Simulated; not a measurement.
Wanted: the native input for a run.

- Task: single point
- Functional: PBE
- Potentials or basis: built-in PAW
- Cutoff: 420 eV (not typed: the program's choice for these potentials)
- k mesh: 9 × 9 × 9
- Occupations: fermi-dirac, width 0.05 eV
- Spin: collinear spin, ferromagnetic start
- Starting moments: [1.5, 0.0, 0.0] μB
- Fixed moment: 1.5 μB

FeO2:

```xyz
3
Lattice="1.4959 0.8636 4.9211 -1.4959 0.8636 4.9211 0.0000 -1.7273 4.9211" Properties=species:S:1:pos:R:3 pbc="T T T"
Fe    0.0000    0.0000    7.3817
O     0.0000    0.0000    3.4264
O     0.0000    0.0000   11.3371
```

The cell comes from a database or a generator and needn't be the stable form of this composition.

These files were run (other wordings do the same):

input.yaml

```yaml
crystal:
  lattice:
    - [1.4958539147, 0.8636316603, 4.9211385085]
    - [-1.4958539147, 0.8636316603, 4.9211385085]
    - [0.0, -1.7272633207, 4.9211385085]
  atoms:
    - { symbol: Fe, position: [0.5, 0.5, 0.5], spin: 1.5 }
    - { symbol: O, position: [0.232084, 0.232084, 0.232084] }
    - { symbol: O, position: [0.767916, 0.767916, 0.767916] }
hamiltonian:
  xc: pbe
  pseudopotentials: { kind: paw }
magnetization:
  spin_polarized: true
  initial_magnetization: 1.5
  spin_locking: { lock_magnetization: hard }
kpoints:
  mp_grid: { grid: [9, 9, 9] }
scf:
  occupations: { method: fermi_dirac, width: 0.05 }
  lower_state_search: "off"
output:
  forces: true
  stress: true
  eigenvalues: true
```

Potentials or basis: built-in PAW.

Launch:

```bash
$ dft run input.yaml --threads 2 --pin off --max-ram 5632MiB --backend cpu --events-out ev --progress --plain --runs-dir out
```

It gave:

```
Pressure        : -20.7 GPa
Largest force   : 1.488 eV/Å
Net moment      : 1.50 μB per cell
Absolute moment : 1.53 μB per cell
Site moments    : Fe +1.33; O +0.02 μB
```

Caveat: the pressure holds a Pulay correction of +0.7 GPa for the finite cutoff; the total moment is fixed, so each spin has its own Fermi level; a cell with one magnetic atom can't hold antiferromagnetic order, which such compounds often take; forces of over 1 eV/Å show positions far from the minimum, so gaps and moduli don't describe the material at rest; the thresholds are loose for stress.

Run time: 7.2 s on 2 threads of Arm Neoverse V1, on a shared host, peak memory 0.36 GiB.
